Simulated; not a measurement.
ZrO2:

```
CELL_PARAMETERS angstrom
4.86771 0.00000 0.00000
0.00000 4.86771 0.00000
0.00000 0.00000 3.25880
ATOMIC_POSITIONS crystal
Zr 0.50000 0.50000 0.50000
Zr 0.00000 0.00000 0.00000
O 0.30560 0.69440 0.00000
O 0.80560 0.80560 0.50000
O 0.19440 0.19440 0.50000
O 0.69440 0.30560 0.00000
```

Measurements of this composition are mostly on another form, of space group No. 14.

Program: an electronic-structure code. Alike in all runs: task density of states; potentials or basis built-in PAW; no spin polarisation; cell as given; k mesh 5 × 5 × 6; cutoff (eV) 420; smearing fermi-dirac 0.05 eV.

Q: Order these runs on this cell by their pressure, lowest first.
A. level PBEsol+U; U Zr d U = 4 eV; hubbard projectors ortho-atomic (the default); double counting fll (the default)
B. level PBEsol+U; U Zr d U = 2 eV; hubbard projectors ortho-atomic (the default); double counting fll (the default)
C. level PBEsol
D. level PBEsol+U; U Zr d U = 8 eV; hubbard projectors ortho-atomic (the default); double counting fll (the default)
E. level PBEsol+U; U Zr d U = 6 eV; hubbard projectors ortho-atomic (the default); double counting fll (the default)

A: C (-2.8 GPa), B (-0.8 GPa), A (1.5 GPa), E (3.9 GPa), D (6.7 GPa).

Caveats: odd divisions of the mesh miss points on the zone boundary, where band edges often lie, so the gap on the mesh can be too wide; the PAW data sets come from PBE, with cores solved anew for the run's functional, which leaves a small shift of forces and pressure.

Not every run made on this cell is shown here.

Time and hardware: 5 timed runs behind this (inputs of 6 atoms) took 4.1 to 5.8 s of wall time each (median 5.3 s), on 2 threads of Arm Neoverse V2. Launch command: `dft run input.yaml --threads 2 --pin off --max-ram 5632MiB --backend cpu --events-out ev --progress --plain --runs-dir out`. The hosts were shared, so the times are rough. The program was a development build.
